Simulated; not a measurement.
# MgSe (Fm-3m): convergence with cutoff

Aim: find how far cutoff must go before the results for MgSe settle, at LDA. This setting moves, with any that are tied to it; all else stays.

All numbers are computed with an electronic-structure code; they aren't measurements. Logs are shortened: lines on timing, memory, paths and dates and some standing lists are left out, and cuts for length are marked.

**1. The crystal as given**

The structure is cubic, space group Fm-3m (No. 225). The conventional cell has a = 5.451 Å, b = 5.451 Å, c = 5.451 Å, α = 90.00°, β = 90.00°, γ = 90.00°. Se (site symmetry m-3m) is surrounded by 6 Mg at 2.73 Å. Mg (site symmetry m-3m) is surrounded by 6 Se at 2.73 Å.

**2. With cutoff 80 eV**

The input, input.yaml:

```yaml
crystal:
  lattice:
    - [0.0, 2.7255, 2.7255]
    - [2.7255, 0.0, 2.7255]
    - [2.7255, 2.7255, 0.0]
  atoms:
    - { symbol: Se, position: [0.5, 0.5, 0.5] }
    - { symbol: Mg, position: [0.0, 0.0, 0.0] }
kpoints:
  mp_grid: { grid: [8, 8, 8] }
scf:
  occupations: { method: fermi_dirac, width: 0.05 }
hamiltonian:
  xc: lda
  pseudopotentials: { kind: all_electron, lapw: { basis_error: 0.001 } }
output:
  forces: true
  stress: true
  eigenvalues: true
basis:
  ecutwfc: 80
```

Potentials or basis: all-electron LAPW, scalar-relativistic.

Started as:

```
$ dft run input.yaml --threads 1 --pin off --max-ram 3072MiB --backend cpu --events-out ev --progress --plain --runs-dir out
```

Run time: 2.7 s. Hardware: 1 thread of Arm Neoverse V1, shared host; peak memory 0.22 GiB.

What came out:

```
Free energy            : -71471.6907 eV
Pressure               : -1.5 GPa
Band gap on the k mesh : 1.66 eV, indirect (least direct gap 2.38 eV)
```

**3. With cutoff 110 eV**

Changes to input.yaml since step 2:

```diff
@@ -20,2 +20,2 @@
 basis:
-  ecutwfc: 80
+  ecutwfc: 110
```

Potentials or basis: all-electron LAPW, scalar-relativistic.

Started as:

```
$ dft run input.yaml --threads 1 --pin off --max-ram 3072MiB --backend cpu --events-out ev --progress --plain --runs-dir out
```

Wall time 3.1 s (1 thread of Arm Neoverse V1, shared host); peak memory 0.22 GiB.

Results:

```
Free energy            : -71471.7641 eV
Pressure               : -2.0 GPa
Band gap on the k mesh : 1.66 eV, indirect (least direct gap 2.38 eV)
```

**4. With cutoff 140 eV**

Changes to input.yaml since step 3:

```diff
@@ -20,2 +20,2 @@
 basis:
-  ecutwfc: 110
+  ecutwfc: 140
```

Started as:

```
$ dft run input.yaml --threads 1 --pin off --max-ram 3072MiB --backend cpu --events-out ev --progress --plain --runs-dir out
```

Run time: 3.6 s. Hardware: 1 thread of Arm Neoverse V1, shared host; peak memory 0.23 GiB.

What came out:

- Free energy: -71471.7787 eV
- Pressure: -2.1 GPa
- Band gap on the k mesh: 1.66 eV, indirect (least direct gap 2.38 eV)

**5. With cutoff 180 eV**

Changes to input.yaml since step 4:

```diff
@@ -20,2 +20,2 @@
 basis:
-  ecutwfc: 140
+  ecutwfc: 180
```

Started as:

```
$ dft run input.yaml --threads 1 --pin off --max-ram 3072MiB --backend cpu --events-out ev --progress --plain --runs-dir out
```

Run time: 4.1 s. Hardware: 1 thread of Arm Neoverse V1, shared host; peak memory 0.24 GiB.

What came out:

```
Free energy            : -71471.7828 eV
Pressure               : -2.1 GPa
Band gap on the k mesh : 1.66 eV, indirect (least direct gap 2.38 eV)
```

**6. With cutoff 230 eV**

Changes to input.yaml since step 5:

```diff
@@ -20,2 +20,2 @@
 basis:
-  ecutwfc: 180
+  ecutwfc: 230
```

Potentials or basis: all-electron LAPW, scalar-relativistic.

Started as:

```
$ dft run input.yaml --threads 1 --pin off --max-ram 3072MiB --backend cpu --events-out ev --progress --plain --runs-dir out
```

Run time: 5 s. Hardware: 1 thread of Arm Neoverse V1, shared host; peak memory 0.26 GiB.

What came out:

- Free energy: -71471.7835 eV
- Pressure: -2.1 GPa
- Band gap on the k mesh: 1.66 eV, indirect (least direct gap 2.38 eV)

**7. With cutoff 290 eV**

Changes to input.yaml since step 6:

```diff
@@ -20,2 +20,2 @@
 basis:
-  ecutwfc: 230
+  ecutwfc: 290
```

Started as:

```
$ dft run input.yaml --threads 1 --pin off --max-ram 3072MiB --backend cpu --events-out ev --progress --plain --runs-dir out
```

Wall time 7.2 s (1 thread of Arm Neoverse V1, shared host); peak memory 0.29 GiB.

Results:

```yaml
Free_energy: -71471.7836 eV
Pressure: -2.1 GPa
Band_gap_on_the_k_mesh: 1.66 eV, indirect (least direct gap 2.38 eV)
```

**8. With cutoff 360 eV**

Changes to input.yaml since step 7:

```diff
@@ -20,2 +20,2 @@
 basis:
-  ecutwfc: 290
+  ecutwfc: 360
```

Started as:

```
$ dft run input.yaml --threads 1 --pin off --max-ram 3072MiB --backend cpu --events-out ev --progress --plain --runs-dir out
```

Run time: 9.2 s. Hardware: 1 thread of Arm Neoverse V1, shared host; peak memory 0.33 GiB.

Results:

```
Free energy            : -71471.7836 eV
Pressure               : -2.1 GPa
Band gap on the k mesh : 1.66 eV, indirect (least direct gap 2.38 eV)
```

**9. With cutoff 450 eV**

Changes to input.yaml since step 8:

```diff
@@ -20,2 +20,2 @@
 basis:
-  ecutwfc: 360
+  ecutwfc: 450
```

Potentials or basis: all-electron LAPW, scalar-relativistic.

Started as:

```
$ dft run input.yaml --threads 1 --pin off --max-ram 3072MiB --backend cpu --events-out ev --progress --plain --runs-dir out
```

It took 15 s on 1 thread of Arm Neoverse V1, shared host; peak memory 0.42 GiB.

It converged, with:

| Item | Value |
| --- | --- |
| Free energy | -71471.7836 eV |
| Pressure | -2.1 GPa |
| Band gap on the k mesh | 1.66 eV, indirect (least direct gap 2.38 eV) |

**10. With cutoff 560 eV**

Changes to input.yaml since step 9:

```diff
@@ -20,2 +20,2 @@
 basis:
-  ecutwfc: 450
+  ecutwfc: 560
```

Potentials or basis: all-electron LAPW, scalar-relativistic.

Started as:

```
$ dft run input.yaml --threads 1 --pin off --max-ram 3072MiB --backend cpu --events-out ev --progress --plain --runs-dir out
```

The program printed:

```text
Warning: RAYON_NUM_THREADS=1 ignored (pool sized by the plan → 1); use --threads N
LAPW: plane waves up to 12.124 Å⁻¹, error target 1.0e-3 eV per atom; small_component_spin mean_spin; the cutoff is typed (target and bands ask for 192.2 eV, largest radius times wave number 17.3, largest estimated error of a free atom 7.3e-9 eV); Mg in spheres of 1.297 Å, 10 of its electrons in bands, Dirac shells []; Se in spheres of 1.428 Å, 24 of its electrons in bands, Dirac shells [] (how accurate: hamiltonian.pseudopotentials.lapw.basis_error, Limitations)
Engine: dft, aarch64-unknown-linux-gnu
Pseudopotentials: kind: all_electron
Pseudopotential: Se, LAPW, valence charge 24, lapw/all_electron/scalar/gaussian/Se, Koelling and Harmon's equation, gaussian nucleus
Pseudopotential: Mg, LAPW, valence charge 10, lapw/all_electron/scalar/gaussian/Mg, Koelling and Harmon's equation, gaussian nucleus
Functional definition: SPW92
  exchange = slater_x
  correlation = pw_c
Crystal: 2 atoms, lattice volume = 40.492 Å³
Basis set: ecut = 559.9999999999999 eV, 1243 PW (Γ), exchange–correlation at level 2
Bands: 21, of which v1, the nominal top of the filled ones, is band 17 counted from 1 (16 counted from 0)
Symmetry: 48 space group operations
Space group: Fm-3m (ITA 225), of the structure as read, at distance tolerance 3.4e-5 Å
k-points: 29 of 512
Non-local potential: Se, projectors of the file, none
Non-local potential: Mg, projectors of the file, none
Initial density: superposition of atomic densities (chi_scale 0.1, normalization cell, long waves kept (reshape's long-wave potential 0.00 eV rms))
Initial wavefunctions: plane waves of lowest kinetic energy (no species holds an atomic orbital)
Functional: x = slater, c = lda
iter 1 solved again at ethr=2.16e-3 eV; its pass at ethr=1.00e-1 eV (dr2=7.35e-1 eV) is discarded
SCF iter   1: F=—  HF=-71472.111629 eV  |F-HF|=—  |Δ(HF+E_count)|=         —  Δρ=3.13e-2  dr2=7.35e-1  ethr=2.16e-3  ⟨swp⟩=2.0  Hψ=4024  notcnv=0
preconditioner: auto → none  [insulator: Δε(μ)=2.520 eV  Ē_g=11.647 eV  σ=0.050 eV  W_gap=1.00  n_scr=14 (ndim 8)  ℏωp=16.5 eV  f_vac=0.000  D(μ)=0.00/eV (n_scr^D=0)  ε∞_Penn≈3.0]
iter 2 solved again at ethr=7.24e-5 eV; its pass at ethr=2.16e-3 eV (dr2=2.46e-2 eV) is discarded
SCF iter   2: F=—  HF=-71471.797221 eV  |F-HF|=—  |Δ(HF+E_count)|=   3.14e-1  Δρ=6.77e-3  dr2=2.46e-2  ethr=7.24e-5  ⟨swp⟩=2.0  Hψ=3129  notcnv=0
SCF iter   3: F=—  HF=-71471.785101 eV  |F-HF|=—  |Δ(HF+E_count)|=   1.21e-2  Δρ=3.19e-3  dr2=6.04e-3  ethr=7.22e-5  ⟨swp⟩=2.0  Hψ=1742  notcnv=0
SCF iter   4: F=—  HF=-71471.783692 eV  |F-HF|=—  |Δ(HF+E_count)|=   1.41e-3  Δρ=6.26e-4  dr2=1.22e-4  ethr=1.78e-5  ⟨swp⟩=2.0  Hψ=1742  notcnv=0
SCF iter   5: F=—  HF=-71471.783649 eV  |F-HF|=—  |Δ(HF+E_count)|=   4.38e-5  Δρ=1.12e-4  dr2=3.75e-6  ethr=3.59e-7  ⟨swp⟩=2.0  Hψ=1740  notcnv=0
SCF iter   6: F=—  HF=-71471.783650 eV  |F-HF|=—  |Δ(HF+E_count)|=   9.01e-7  Δρ=1.23e-5  dr2=4.13e-8  ethr=1.10e-8  ⟨swp⟩=2.0  Hψ=1740  notcnv=0
SCF iter   7: F=-71471.783649 eV  HF=-71471.783649 eV  |F-HF|=1.02e-10  |Δ(HF+E_count)|=   8.68e-8  Δρ=8.96e-7  dr2=2.02e-10  ethr=1.22e-10  ⟨swp⟩=2.2  Hψ=1753  notcnv=0
SCF 1 converged in 7 iterations: F = -71471.783649 eV  dr2 = 2.02e-10
SCF converged after 7 iterations
Free energy (F): -71471.783649 eV
Harris-Foulkes:  -71471.783649 eV  (|F-HF|=1.02e-10)
Internal energy: -71471.783649 eV  (E = F + TS)
E sigma→0 (E₀):  -71471.783649 eV
Fermi energy:    8.578164 eV
--- Per-component energies (eV) ---
  E_band       = -1924.230629
  E_kinetic    = 73012.200218
  E_xc         = -2734.966156
  E_electrostatic = -141749.017712  (all electrons and nuclei)
  E_smearing   = -0.000000  (= −TS)
  E_closure    = 0.000000  (closes the sum)
  E_atoms      = -71463.280044  (free atoms, spherical and without spin; not in F)
  Σ components = -71471.783649   (vs F -71471.783649, Δ=0.00e0)
  Basis errors (estimates in eV, not in F): energy 1.9e-5 per atom: plane waves 2.1e-8 (1.4e-8 summed), levels above the bands 1.8e-63, relativity 1.6e-9, radial functions 1.9e-5, core shells 1.7e-14; eigenvalues (radial functions only) 3.7e-6; not estimated: angular momenta, meshes, grids; target (lapw.basis_error) 1.0e-3; muffin-tin radii Mg 1.297 Å, Se 1.428 Å
--- Forces (eV/Å), atoms counted from 1 ---
  atom   1  Se     0.00000000    -0.00000000    -0.00000000
  atom   2  Mg    -0.00000000     0.00000000     0.00000000
  max |Σ_I F_I| component: 8.48e-30 eV/Å
--- Stress (GPa, compression-positive) ---
       -2.105952       0.000000       0.000000
        0.000000      -2.105952       0.000000
        0.000000       0.000000      -2.105952
  P = ⅓ Tr σ = -2.1060 GPa (-21.060 kbar)
--- Band table (eV; the first three rows and the last of 29) ---
  k-point 0: bands = ["-197.8208", "-137.8583", "-137.8583", "-137.8583", "-66.8780", "-38.6273", "-38.6273", "-38.6206", "-38.6206", "-38.6206", "-34.2946", "-34.2946", "-34.2946", "-5.2725", "7.7235", "7.7235", "7.7235", "10.1022", "15.1080", "15.1080", "15.1080"]
  k-point 1: bands = ["-197.8208", "-137.8583", "-137.8583", "-137.8583", "-66.8779", "-38.6274", "-38.6274", "-38.6206", "-38.6206", "-38.6206", "-34.2951", "-34.2946", "-34.2946", "-5.1398", "6.4713", "7.6229", "7.6229", "11.1026", "14.7760", "15.3275", "15.3275"]
  k-point 2: bands = ["-197.8208", "-137.8583", "-137.8583", "-137.8583", "-66.8779", "-38.6274", "-38.6274", "-38.6205", "-38.6205", "-38.6205", "-34.2964", "-34.2947", "-34.2947", "-4.7845", "4.6705", "7.4053", "7.4053", "11.7017", "14.7281", "14.7281", "15.3855"]
  k-point 28: bands = ["-197.8208", "-137.8583", "-137.8583", "-137.8583", "-66.8778", "-38.6274", "-38.6273", "-38.6204", "-38.6204", "-38.6199", "-34.2969", "-34.2969", "-34.2958", "-3.8067", "4.3949", "4.3949", "5.1404", "12.1559", "14.5797", "15.2422", "15.2422"]
```

Wall time 22 s (1 thread of Arm Neoverse V1, shared host); peak memory 0.54 GiB.

Results:

```yaml
Free_energy: -71471.7836 eV
Pressure: -2.1 GPa
Band_gap_on_the_k_mesh: 1.66 eV, indirect (least direct gap 2.38 eV)
```

**11. Summary**

```tsv
cutoff	energy less the tightest run, at zero smearing (meV/atom)	pressure (GPa)	SCF cycles	CPU time (s)	peak memory (GiB)
80 eV	46.48	-1.48	7	2.7	0.22
110 eV	9.75	-1.96	7	3.1	0.22
140 eV	2.48	-2.07	7	3.6	0.23
180 eV	0.45	-2.10	7	4.1	0.24
230 eV	0.05	-2.11	7	5	0.26
290 eV	0.01	-2.11	7	7.2	0.29
360 eV	0.00	-2.11	7	9.2	0.33
450 eV	0.00	-2.11	7	15	0.42
560 eV	0.00	-2.11	7	22	0.54
```

Against the tightest run, the energy stays within 1 meV/atom from 180 eV on; the pressure stays within 0.1 GPa from 140 eV on. The tightest run that finished is the yardstick and may itself not be fully converged.
